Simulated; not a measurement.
K₃NbHOF₇: 93Nb nuclear quadrupole resonance

Cell: a Materials Project structure (computed, not necessarily an observed phase).

Space group C2/c (No. 15); a = 8.8832, b = 14.3666, c = 7.0035 Å, β = 93.65°.

| site | Wyckoff | site symmetry | x | y | z |
| --- | --- | --- | --- | --- | --- |
| K1 | 4e | 2 | 0.5000 | 0.8406 | 0.7500 |
| K3 | 8f | 1 | 0.7706 | 0.9035 | 0.2856 |
| Nb | 4e | 2 | 0.5000 | 0.3343 | 0.7500 |
| H | 4b | -1 | 0.5000 | 0.0000 | 0.5000 |
| O | 4e | 2 | 0.5000 | 0.4588 | 0.7500 |
| F13 | 4e | 2 | 0.5000 | 0.1869 | 0.7500 |
| F15 | 8f | 1 | 0.7835 | 0.8179 | 0.6645 |
| F19 | 8f | 1 | 0.4523 | 0.3183 | 0.0243 |
| F23 | 8f | 1 | 0.6201 | 0.9741 | 0.9788 |

One atom of each set is listed; the run and its k-mesh use a cell of 26 atoms with edges of 8.45, 8.45, 7.00 Å.

Computed with an electronic-structure code: DFT, r2SCAN, plane waves and PAW, scalar-relativistic, 500 eV cutoff, Γ-centred 3×3×3 k-points, Fermi–Dirac smearing 0.02 eV.

93Nb: I = 9/2, Q = -320.0 mb (year-2017 value). Static lattice, zero field.

(1) Predict the zero-field 93Nb lines of each site.

Results:

(1) For I = 9/2 and η = 0 the lines are |C_Q|/24 times 1, 2, 3 and 4; η shifts the lowest up most.

```tsv
site	atoms	V_zz (10²¹ V/m²)	C_Q (MHz)	η	line frequencies (MHz)
Nb	2	-14.73	114	0.20	6.23, 9.12, 14.1, 18.9
```

At Nb V_zz points along its shortest bond, to O (within 1°).

The largest force is 1.8 eV/Å, so the atoms aren't at the calculated equilibrium and relaxing them would move these values. Without spin–orbit coupling (the program notes it for Nb) the gradients can shift by some per cent, and by up to a factor of two, as the program warns.

Cost: a run of the calculation behind this (26 atoms in its input) took 60 s of wall time on one thread of Intel Xeon 6975P-C (Granite Rapids), with a peak memory of 1.9 GiB. Command: `dft run input.yaml --threads 1 --pin off --max-ram 2560MiB --backend cpu --events-out ev --progress --plain --runs-dir out`. The host was shared, and the program was a development build.
